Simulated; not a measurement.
## BeI$_{2}$: energy from the work of forces and stress

```
Be I
1.0
    -3.01250    5.65800    3.01750
     3.01250   -5.65800    3.01750
     3.01250    5.65800   -3.01750
Be I
2 4
Direct
  0.25000 0.25000 0.00000
  0.75000 0.75000 0.00000
  0.11811 0.22131 0.33942
  0.88189 0.77869 0.66058
  0.38189 0.72131 0.10320
  0.61811 0.27869 0.89680
```

These are results of DFT PBE, scalar-relativistic, plane waves, PAW, not measurements.

Plane waves to 420 eV, a k mesh through Γ of 6×6×6 on the computed 6-atom cell and Gaussian smearing (0.02 eV); no spin polarisation.

At the start the stress (GPa, compression positive, xx yy zz yz xz xy) is 1.07 1.05 0.87 0.00 0.00 0.00 and the forces (eV/Å) are Be1 (0.00, 0.00, 0.00); Be2 (0.00, 0.00, 0.00); I3 (-0.01, -0.02, 0.00); I4 (0.01, 0.02, 0.00); I5 (-0.01, 0.02, 0.00); I6 (0.01, -0.02, 0.00). Each variant moves atoms by u and then strains the cell by ε, so an atom ends at (r + u)(1 + ε); shears are tensor components, each standing twice in ε. The starting volume is 205.73 Å³.

Variant 1: strain (xx yy zz yz xz xy, %) -2.18 5.77 7.88 0.00 0.00 0.00, moves (Å) I3 (0.038, 0.116, 0.000); I4 (-0.038, -0.116, 0.000); I5 (0.038, -0.116, 0.000); I6 (-0.038, 0.116, 0.000). There the stress is -2.26 -3.94 -4.61 0.00 0.00 0.00 GPa and the forces (eV/Å) are Be1 (0.00, 0.00, 0.00); Be2 (0.00, 0.00, 0.00); I3 (-0.83, -1.18, 0.00); I4 (0.83, 1.18, 0.00); I5 (-0.83, 1.18, 0.00); I6 (0.83, -1.18, 0.00).

Variant 2: strain (xx yy zz yz xz xy, %) -3.34 -1.64 -5.49 0.23 -1.35 0.39, moves (Å) Be1 (-0.093, -0.030, 0.012); Be2 (-0.030, -0.032, -0.092); I3 (-0.005, 0.043, 0.025); I4 (-0.060, 0.012, 0.053); I5 (0.021, -0.030, 0.011); I6 (0.167, 0.036, -0.009). There the stress is 5.13 5.42 6.63 0.39 1.16 -1.81 GPa and the forces (eV/Å) are Be1 (0.97, 0.14, -0.40); Be2 (0.63, -0.49, 1.30); I3 (0.23, -0.08, 0.02); I4 (-0.59, -0.60, -0.72); I5 (0.62, -0.63, 0.05); I6 (-1.86, 1.65, -0.25).

Variant 3: strain (xx yy zz yz xz xy, %) -0.26 0.52 -0.21 0.12 0.03 0.26, moves (Å) Be1 (-0.051, 0.079, -0.189); Be2 (0.022, -0.209, -0.057); I3 (0.170, 0.154, -0.054); I4 (-0.331, -0.062, -0.058); I5 (0.192, 0.040, 0.241); I6 (-0.002, -0.003, 0.117). There the stress is -1.54 -0.79 -1.14 0.60 -0.58 -2.18 GPa and the forces (eV/Å) are Be1 (-0.04, 0.18, 0.19); Be2 (-0.84, 0.92, 0.81); I3 (-1.06, -0.99, 0.43); I4 (1.47, 0.79, 0.36); I5 (0.05, -0.41, -1.23); I6 (0.43, -0.48, -0.55).

Variant 4: strain (xx yy zz yz xz xy, %) -0.24 2.06 3.47 0.00 0.00 0.00, moves (Å) I3 (-0.015, -0.034, 0.000); I4 (0.015, 0.034, 0.000); I5 (-0.015, 0.034, 0.000); I6 (0.015, -0.034, 0.000). There the stress is 0.59 0.46 -0.58 0.00 0.00 0.00 GPa and the forces (eV/Å) are Be1 (0.00, 0.00, 0.00); Be2 (0.00, 0.00, 0.00); I3 (-0.08, -0.07, 0.00); I4 (0.08, 0.07, 0.00); I5 (-0.08, 0.07, 0.00); I6 (0.08, -0.07, 0.00).

Task: Estimate each change of free energy from forces and stresses by the trapezoid rule along the path (r + tu)(1 + tε), t from 0 to 1, and compare with the computed change.

Result: The derivative of the energy along the path is −F·u(1 + tε) for the atoms and −V σ(1 + tε)⁻¹ : ε for the cell, with F, σ and V taken at t (σ positive in compression; 1 eV/Å³ = 160.2 GPa). Averaging t = 0 and t = 1 gives, in meV per atom:
```csv
variant,work on atoms,work on cell,sum,computed
1,59.8,48.6,108.3,120.6
2,36.0,78.3,114.3,108.3
3,130.8,0.7,131.6,148.5
4,-1.5,-4.0,-5.5,-5.4
```

The rule is exact for a quadratic energy surface and overshoots a term ct³ by c/2, so the difference between the last two columns measures the net anharmonic part along the path (terms of opposite sign can cancel, and the finite basis adds a little): 2 to 11 % here.

 Each cell of BeI2 holds chains, and where no dispersion correction was added their binding is poorly described.

Timing: 5 timed runs behind this (PBE single point; inputs of 6 atoms) took 54 s to 3.2 min of wall time each (median 66 s), on one thread (processor not recorded). Launch command: `dft run input.yaml --threads 1 --pin off --max-ram 1331MiB --backend cpu --events-out ev --progress --plain --runs-dir out`. The program was a development build.
